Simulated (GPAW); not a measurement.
# MgSe: relaxation of cell and atoms with PBE+D3(BJ)

MgSe:

```xyz
2
Lattice="0.0000 2.9689 2.9689 2.9689 0.0000 2.9689 2.9689 2.9689 0.0000" Properties=species:S:1:pos:R:3 pbc="T T T"
Se    4.4534    4.4534    4.4534
Mg    0.0000    0.0000    0.0000
```

The cell comes from a database or a generator and needn't be the stable form of this composition.

```yaml
Program: GPAW 26.7.0
Task: relaxation of cell and atoms
Functional: PBE
Dispersion: D3(BJ)
Potentials_or_basis: GPAW PAW data sets (gpaw-data 1.2.1)
Cutoff: 800 eV
Basis: pw
k_mesh: 8 × 8 × 8
Occupations: fermi-dirac, width 0.05 eV
Spin: no spin polarisation
Maxiter: 150
Optimizer: BFGS
Fmax: 0.02 eV/Å
Max_steps: 60
Convergence: density=1e-05 forces=0.0001
```

```yaml
Relaxed_volume: 25.84 Å³/atom
Relaxed_cell: a = 4.181 Å, b = 4.181 Å, c = 4.181 Å, α = 60.00°, β = 60.00°, γ = 60.00°
Space_group_after_relaxing_to_0.05_Å: F-43m (No. 216)
Energy_gained_by_relaxing: 0.6 meV/atom
Ionic_steps: 3
Pressure_after_relaxing: 0.0 GPa
Band_gap_on_the_k_mesh: 2.73 eV, direct
Dispersion_energy_per_atom: -0.286 eV
```

The path:
```
step  energy change (eV)  largest force (eV/Å)  pressure (GPa)  volume (Å³)
   1              0.0000                0.0000           -0.61        52.34
   2             -0.0004                0.0000           -0.51        52.23
   3             -0.0012                0.0000            0.01        51.68
```

Final structure:
```
CELL_PARAMETERS angstrom
0.00000 2.95637 2.95637
2.95637 0.00000 2.95637
2.95637 2.95637 0.00000
ATOMIC_POSITIONS crystal
Se 0.75000 0.75000 0.75000
Mg 0.00000 0.00000 0.00000
```

Levels at points of the mesh, in eV from the valence-band top:
| k point | band 6 | band 7 | band 8 | band 9 | band 10 | band 11 |
| --- | --- | --- | --- | --- | --- | --- |
| (0.00, 0.00, 0.00) | 0.00 | 0.00 | 0.00 | 2.73 | 7.17 | 7.17 |
| (0.50, 0.50, 0.00) | -2.98 | -1.13 | -1.13 | 3.43 | 4.93 | 10.89 |
| (0.50, 0.50, 0.50) | -3.26 | -0.37 | -0.37 | 4.30 | 6.97 | 6.97 |

Wall time 47 s on 1 thread of Arm Neoverse V2, on a shared host, peak memory 0.23 GiB.

Caveat: the real-space grid changes only in steps as the cell moves. A hybrid or GW would open this gap; PBE tends to underestimate it.
